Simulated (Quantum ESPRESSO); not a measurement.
TaRu: equation of state with PBEsol

Crystal: TaRu.

```xyz
2
Lattice="3.1870 0.0000 0.0000 0.0000 3.1870 0.0000 0.0000 0.0000 3.1870" Properties=species:S:1:pos:R:3 pbc="T T T"
Ta    1.5935    1.5935    1.5935
Ru    0.0000    0.0000    0.0000
```

```
Program             : Quantum ESPRESSO 7.5
Task                : equation of state
Functional          : PBEsol
Potentials or basis : GBRV 1.5 PBEsol
Cutoff              : 762 eV
Density cutoff      : 6095 eV
k mesh              : 8 × 8 × 8
Occupations         : fermi-dirac, width 0.05 eV
Spin                : no spin polarisation
```

| Quantity | Value |
| --- | --- |
| Equilibrium volume | 15.49 Å³/atom |
| Bulk modulus | 273 GPa |
| Pressure derivative of the bulk modulus | 4.4 |

Energy against volume, from the lowest point:
```
volume (Å³/atom)  energy (meV/atom)
          15.214               4.03
          15.538               0.00
          15.861               7.29
          16.185              24.72
          16.509              51.21
          16.833              85.79
          17.156             127.62
```

All runs of the series together: 98 s on 2 threads of Arm Neoverse V2 (shared host).

Spin-orbit coupling is left out, which matters for the levels of Ta.
